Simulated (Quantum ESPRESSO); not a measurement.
A calculation with Quantum ESPRESSO 7.5 of TiO (ASE script, structure from a POSCAR):

File run.py:

```python
import numpy as np
from ase.calculators.espresso import Espresso, EspressoProfile
from ase.io import read

atoms = read('POSCAR')

input_data = {
    'control': {'calculation': 'scf', 'prefix': 'pwscf', 'outdir': './tmp', 'tprnfor': True, 'tstress': True, 'disk_io': 'nowf'},
    'system': {'ecutwfc': 45.0, 'ecutrho': 360.0, 'nbnd': 15, 'occupations': 'smearing', 'smearing': 'fd', 'degauss': 0.00367493},
    'electrons': {'conv_thr': 4e-10, 'electron_maxstep': 120, 'mixing_beta': 0.5},
}
pseudopotentials = {'O': 'o_pbesol_v1.2.uspp.F.UPF', 'Ti': 'ti_pbesol_v1.4.uspp.F.UPF'}
profile = EspressoProfile(command='mpirun -n 2 pw.x -nk 2', pseudo_dir='pseudo')
dft = Espresso(profile=profile, input_data=input_data, pseudopotentials=pseudopotentials, kpts=(10, 10, 8), koffset=(0, 0, 0))
atoms.calc = dft

print(f'energy {atoms.get_potential_energy():.8f} eV')
print('forces (eV/A)')
print(np.round(atoms.get_forces(), 6))
print('stress (eV/A^3, Voigt)')
print(np.round(atoms.get_stress(), 8))
print(f'Fermi level {dft.get_fermi_level():.4f} eV')
```

File POSCAR:

```
TiO
1.0
    3.0310000000      0.0000000000      0.0000000000
   -1.5155000000      2.6249229989      0.0000000000
    0.0000000000      0.0000000000      3.2377000000
Ti O
1 1
Direct
    0.6666666667      0.3333333333      0.0000000000
    0.0000000000      0.0000000000      0.5000000000
```

Potentials or basis: GBRV 1.5 PBEsol.

Run with:

```sh
$ OMP_NUM_THREADS=1 python run.py
```

**Question.** Write the same calculation in another form: native input, structure typed inline.

**Answer.** As run:

File pw.in:

```
&CONTROL
  calculation = 'scf'
  prefix = 'pwscf'
  outdir = './tmp'
  pseudo_dir = './pseudo'
  tprnfor = .true.
  tstress = .true.
  disk_io = 'low'
/
&SYSTEM
  ibrav = 0
  celldm(1) = 8
  nat = 2
  ntyp = 2
  ecutwfc = 45
  ecutrho = 360
  nbnd = 15
  occupations = 'smearing'
  smearing = 'fd'
  degauss = 0.00367493
/
&ELECTRONS
  conv_thr = 4d-10
  electron_maxstep = 120
  mixing_beta = 0.5
/
ATOMIC_SPECIES
Ti    47.8670 ti_pbesol_v1.4.uspp.F.UPF
O     15.9990 o_pbesol_v1.2.uspp.F.UPF
CELL_PARAMETERS alat
  0.7159699854676   0.0000000000000   0.0000000000000
 -0.3579849927338   0.6200481957690   0.0000000000000
  0.0000000000000   0.0000000000000   0.7647957842126
ATOMIC_POSITIONS crystal
Ti     0.6666666667    0.3333333333    0.0000000000
O      0.0000000000    0.0000000000    0.5000000000
K_POINTS automatic
10 10 8 0 0 0
```

pp_density.in

```
&INPUTPP
  prefix = 'pwscf'
  outdir = './tmp'
  filplot = 'density.dat'
  plot_num = 0
/
&PLOT
  nfile = 1
  filepp(1) = 'density.dat'
  iflag = 3
  output_format = 6
  fileout = 'density.cube'
/
```

The input pp_potential.in:

```
&INPUTPP
  prefix = 'pwscf'
  outdir = './tmp'
  filplot = 'potential.dat'
  plot_num = 11
/
&PLOT
  nfile = 1
  filepp(1) = 'potential.dat'
  iflag = 3
  output_format = 6
  fileout = 'potential.cube'
/
```

Potentials or basis: GBRV 1.5 PBEsol.

Command:

```bash
$ OMP_NUM_THREADS=1 mpirun -n 2 pw.x -nk 2 -in pw.in > pw.out
$ OMP_NUM_THREADS=1 mpirun -n 1 pp.x -in pp_density.in > pp_density.out
$ OMP_NUM_THREADS=1 mpirun -n 1 pp.x -in pp_potential.in > pp_potential.out
```

Both were run:

|  | ASE script, structure from a POSCAR | native input, structure typed inline |
| --- | --- | --- |
| Pressure | -40.4 GPa | -40.4 GPa |
| Band gap on the k mesh | none (metal or under the smearing width) | none (metal or under the smearing width) |

Keys that steer only the numerical path or the files written may differ.

Caveat: the pressure on the cell as given is tens of GPa; semilocal functionals often make such compounds metallic where correlation or magnetic order opens a gap, which also shifts bond lengths.

Of two timed runs behind this (PBEsol single point; inputs of 2 atoms), the shorter took 8.8 s of wall time and the longer 12 s, on 2 MPI ranks of Intel Xeon Platinum 8259CL (Skylake/Cascade Lake). The hosts were shared with other jobs, which can slow a run.
